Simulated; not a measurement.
# Be₂B: strain and displacement

```yaml
crystal:
  lattice:
    - [0.00000, 2.33500, 2.33500]
    - [2.33500, 0.00000, 2.33500]
    - [2.33500, 2.33500, 0.00000]
  atoms:
    - { symbol: Be, position: [0.25000, 0.25000, 0.25000] }
    - { symbol: Be, position: [0.75000, 0.75000, 0.75000] }
    - { symbol: B, position: [0.00000, 0.00000, 0.00000] }
```

Atoms are numbered in the order listed.

The geometry is COD entry 9009052, unchecked; take it as a test cell.

Theory: DFT, PBEsol, all-electron LAPW, scalar-relativistic.

Settings: a Γ-centred 12×12×12 k mesh, Fermi–Dirac smearing of 0.03 eV, basis error target 1 meV/atom, no spin polarisation.

The unchanged cell is at -9.99 GPa.

In a metal, stresses and small energies carry noise from the k mesh.

x, y and z are the Cartesian axes of the cell as listed; fractional coordinates follow a strain, and an engineering shear is twice the off-diagonal strain component.

Problem. With this change (equal xy, yz and zx engineering shear strains of -2 %), what becomes of the energy and stress and forces?

Solution. Energy change +4 meV/atom; stress change (xx, yy, zz, yz, xz, xy) 0.15, 0.15, 0.15, 2.88, 2.88, 2.88 GPa, compression positive; change of the force on Be1 (0.048, 0.048, 0.048) eV/Å.

With equal xy, yz and zx engineering shear strains of -1 %: energy change +1 meV/atom; stress change (xx, yy, zz, yz, xz, xy) 0.04, 0.04, 0.04, 1.44, 1.44, 1.44 GPa, compression positive; change of the force on Be1 (0.022, 0.022, 0.022) eV/Å.

Problem. With this change (equal xy, yz and zx engineering shear strains of +1 %), what becomes of the energy and stress and forces?

Solution. Energy change +1 meV/atom; stress change (xx, yy, zz, yz, xz, xy) 0.03, 0.03, 0.03, -1.36, -1.36, -1.36 GPa, compression positive; change of the force on Be1 (-0.019, -0.019, -0.019) eV/Å.

Problem. With this change (equal xy, yz and zx engineering shear strains of +2 %), what becomes of the energy and stress and forces?

Solution. Energy change +4 meV/atom; stress change (xx, yy, zz, yz, xz, xy) 0.14, 0.14, 0.14, -2.56, -2.56, -2.56 GPa, compression positive; change of the force on Be1 (-0.037, -0.037, -0.037) eV/Å.

Time and hardware: 5 timed runs behind this (inputs of 3 atoms) needed 7.8 to 12 s of wall time each (median 11 s), on one thread of Arm Neoverse V1 or Arm Neoverse V2. Launch command: `dft run input.yaml --threads 1 --pin off --max-ram 4096MiB --backend cpu --events-out ev --progress --plain --runs-dir out`. The hosts were shared, so the times are rough. The program was a development build.
